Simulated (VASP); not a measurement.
SrGeO3 in VASP: convergence with ENCUT

Input of the first run (ENCUT 200 eV); the others differ in this setting and in those tied to it:

INCAR

```
SYSTEM = SrGeO3
PREC = Accurate ; ENCUT = 200
EDIFF = 1E-7 ; ISMEAR = 0
SIGMA = 0.02 ; LREAL = .False.
LASPH = .True. ; NELM = 60
ALGO = Normal ; ISIF = 2
LWAVE = .False. ; LCHARG = .False.
METAGGA = R2SCAN ; LMIXTAU = .True.
```

The input KPOINTS:

```
Automatic mesh
0
Gamma
  5 5 5
  0 0 0
```

POSCAR

```
SrGeO3
1.0
    3.8568100000      0.0000000000      0.0000000000
    0.0000000000      3.8568100000      0.0000000000
    0.0000000000      0.0000000000      3.8568100000
Sr Ge O
1 1 3
Direct
   -0.0028700000     -0.0026210000      0.0015910000
    0.5013360000      0.4959320000      0.4987630000
    0.0030760000      0.5004250000      0.5029290000
    0.5016260000      0.0004380000      0.4980400000
    0.4987410000      0.4957030000     -0.0032900000
```

Potentials or basis: VASP PAW PBE potentials, release 64 (Sr_sv, Ge_d, O_s).

Run with:

```sh
$ cat potpaw_PBE.64/Sr_sv/POTCAR potpaw_PBE.64/Ge_d/POTCAR potpaw_PBE.64/O_s/POTCAR > POTCAR
$ mpirun -np 1 vasp_std > vasp.out
```

The cell isn't the ideal one: atoms moved at random, drawn with an rms of 0.02 Å.

The cell comes from a database or a generator and needn't be the stable form of this composition.

Hardware: 1 thread of Intel(R) Xeon(R) Platinum 8488C (Sapphire Rapids) (shared host).

```tsv
ENCUT	energy less the tightest run, at zero smearing (meV/atom)	largest force (eV/Å)	gap on the mesh (eV)	SCF cycles	CPU time (s)	peak memory (GiB)
200 eV	406.70	0.187	0.237	26	170	0.14
250 eV	0.60	0.226	0.486	21	150	0.15
300 eV	8.69	0.221	0.495	20	160	0.18
350 eV	13.21	0.221	0.494	20	140	0.18
400 eV	9.41	0.217	0.497	23	280	0.21
450 eV	4.84	0.217	0.499	22	270	0.22
500 eV	2.47	0.216	0.500	21	290	0.23
600 eV	1.20	0.217	0.500	21	280	0.26
800 eV	0.00	0.218	0.501	21	460	0.33
```

Against the tightest run, the largest force stays within 0.005 eV/Å from 300 eV on; the gap on the mesh stays within 0.01 eV from 300 eV on. Not settled before the last step: the energy (to 1 meV/atom). The tightest run that finished is the yardstick and may itself not be fully converged.

Caveat, for the tightest run too: the PAW data sets were made with another functional, which shifts forces and pressure a little; an odd mesh through Γ misses points on the zone boundary, where band edges often lie.
